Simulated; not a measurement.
MgSe (Fm-3m), two-dimensional strain map

Computed with DFT r2SCAN, scalar-relativistic, plane waves, PAW. The runs took a 500 eV cutoff, a Γ-centred 8×8×8 mesh and Gaussian smearing (0.05 eV). No spin polarisation. Energies are free energies at this smearing, counted from the undisturbed cell; pressure is positive in compression.

The undisturbed cell (as given, not relaxed at this level; it stands at 0.8 GPa):

```xyz
2
Lattice="0.0000 2.7255 2.7255 2.7255 0.0000 2.7255 2.7255 2.7255 0.0000" Properties=species:S:1:pos:R:3 pbc="T T T"
Mg    0.0000    0.0000    0.0000
Se    2.7255    2.7255    2.7255
```

The cell is strained by p along both x and y and by q along z, fractional coordinates fixed. Points are written (p, q).

Energy above the undisturbed cell in meV/atom (a dash: not computed):

```
 p \ q  -0.050  -0.025  0.000  0.025  0.050
-0.050   129.5    94.5   74.2   65.1   64.4
-0.025    62.6    33.9      ?   16.1   20.7
 0.000       ?     8.2    0.0    2.2      ?
 0.025    25.1     9.4    7.3   15.2   30.6
 0.050    40.2    30.9   34.9      ?   69.5
```

Question: Fill in the withheld energies.

Answer: (-0.025, 0.000): 19.6; (0.000, -0.050): 30.4; (0.000, 0.050): 12.2; (0.050, 0.025): 48.6.

Timing: 24 of the runs behind this (r2SCAN single point; inputs of 2 atoms) needed 2.5 to 6.5 s of wall time each (median 4.6 s), on one thread of Arm Neoverse V1 or Arm Neoverse V2. Launch command: `dft run input.yaml --threads 1 --pin off --max-ram 2560MiB --backend cpu --events-out ev --progress --plain --runs-dir out`. The hosts were shared with other jobs. The program was a development build.
